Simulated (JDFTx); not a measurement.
Crystal: AlP.

```
CELL_PARAMETERS angstrom
0.00000 2.72550 2.72550
2.72550 0.00000 2.72550
2.72550 2.72550 0.00000
ATOMIC_POSITIONS crystal
P 0.75000 0.75000 0.75000
Al 0.00000 0.00000 0.00000
```

Program: JDFTx 1.7.0 (patched build). Alike in all runs: task single point; no spin polarisation; cell as given; smearing fermi-dirac 0.05 eV.

Problem. Order these runs on this cell by their band gap on the k mesh, lowest first.
A. level HLE16; potentials or basis PseudoDojo-SR-PBE-0.5-standard; k mesh 8 × 8 × 8; cutoff (eV) 599; SCF threshold on the energy 1e-09 Ha; mesh quality not flagged
B. level PBEsol; potentials or basis PseudoDojo-SR-PBEsol-0.4.1-standard; k mesh 8 × 8 × 8; cutoff (eV) 599; SCF threshold on the energy 1e-09 Ha; mesh quality not flagged
C. level HSE06; potentials or basis PseudoDojo-SR-PBE-0.5-standard; k mesh 4 × 4 × 4; cutoff (eV) 490; SCF threshold on the energy 1e-07 Ha; mesh quality coarse

Solution. B (1.43 eV), C (2.26 eV), A (2.64 eV).

Caveats: some runs use coarse meshes; the empty levels aren't tightly converged (some runs); the potentials were made for a functional far from this one (some runs); this program's HSE differs a little from the usual definition (some runs); the hybrid runs on potentials with a model core (some runs).

A k mesh can miss the band edges.

Wall time of the runs with 2 atoms in the input: PBEsol single point, 20 s on one thread of Arm Neoverse V1; HLE16 single point, 22 s on one thread of Arm Neoverse V1; HSE06 single point, 15 min on one thread of Arm Neoverse V2. Launch command: `jdftx -c 1 -i AlP.in -o AlP.out`. This isn't a like-for-like benchmark. The hosts were shared with other jobs, which can slow a run.
